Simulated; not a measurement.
**NaScO$_{2}$: relaxation**

Input:

```yaml
crystal:
  lattice:
    - [3.137814, 0.0, 0.0]
    - [-1.568907, 2.71743, 0.0]
    - [0.0, -1.811617, 5.375048]
  atoms:
    - { symbol: Na, position: [0.5, 0.0, 0.5] }
    - { symbol: Sc, position: [0.0, 0.0, 0.0] }
    - { symbol: O, position: [0.262, 0.524, 0.786] }
    - { symbol: O, position: [0.738, 0.476, 0.214] }
  symmetry: { tolerance: 0.0003 }
kpoints:
  mp_grid: { grid: [7, 7, 7], shift: [0, 0, 0] }
magnetization:
  spin_polarized: false
scf:
  occupations: { method: gaussian, width: 0.2377 }
  lower_state_search: "off"
hamiltonian:
  pseudopotentials: { kind: paw }
  xc: r2scan
basis:
  ecutwfc: 500
  fft_grid_basis: typed
relax:
  max_steps: 40
  cell: { p_target: 0.0 }
output:
  forces: true
  stress: true
  eigenvalues: true
  bader: true
  populations: true
  elf: true
  write_potential: true
  volumetric_format: npy
  dos:
    e_range: [-12, 8]
    de: 0.05
    projected: { site_lists: { Na: [Na], O: [O], Sc: [Sc] } }
checkpoint:
  read: saved_state
```

The command:

```bash
dft run input.yaml --threads 2 --pin off --max-ram 2560MiB --backend cpu --events-out ev --progress --plain --runs-dir out
```

Origin of the cell: a database entry, scaled a little.

The saved state is a converged single point of the same cell.

Steps («new basis» is an SCF on plane waves selected anew at the same cell):

```
step  ΔF (meV/atom)  max force component (eV/Å)  P (GPa)  volume (Å³)  SCF iterations   step was
   1            0.0                       0.761    -0.44        45.83               5   accepted
   2           -6.4                       0.075     0.28        46.23               6   accepted
   3           -9.4                       0.010     0.26        46.45               5   accepted
   4           -9.4                       0.001     0.03        46.54               4   accepted
   5           -9.5                       0.001     0.03        46.54               6  new basis
```

The starting structure.

Space group R-3m (No. 166); the run's cell has a = 3.138 Å, b = 3.138 Å, c = 5.672 Å, α = 106.06°, β = 90.00°, γ = 120.00°. Shortest distances: O–Sc 2.15 Å, Na–O 2.38 Å, O–O 2.93 Å, Na–Na 3.14 Å, Sc–Sc 3.14 Å, Na–Sc 3.24 Å.

The relaxed structure.

Space group R-3m (No. 166); the run's cell has a = 3.156 Å, b = 3.156 Å, c = 5.695 Å, α = 106.09°, β = 90.00°, γ = 120.00°. Shortest distances: O–Sc 2.13 Å, Na–O 2.42 Å, O–O 2.86 Å, Na–Na 3.16 Å, Sc–Sc 3.16 Å, Na–Sc 3.26 Å.

```yaml
crystal:
  lattice:
    - [3.15619, 0.00000, 0.00000]
    - [-1.57810, 2.73334, 0.00000]
    - [0.00000, -1.82223, 5.39512]
  atoms:
    - { symbol: Na, position: [0.50000, 0.00000, 0.50000] }
    - { symbol: Sc, position: [0.00000, 0.00000, 0.00000] }
    - { symbol: O, position: [0.26514, 0.53027, 0.79541] }
    - { symbol: O, position: [0.73486, 0.46973, 0.20459] }
```

```
Free energy lowered by  : 9.5 meV/atom
Volume change           : 1.55 %
Final pressure          : 0.03 GPa
Relaxation steps listed : 5
```

Caveats: the relaxation held the start's symmetry, so the end may be a saddle point; wide smearing.

Time: 18 s of wall time on 2 CPU thread(s) of a shared host, from a saved density.
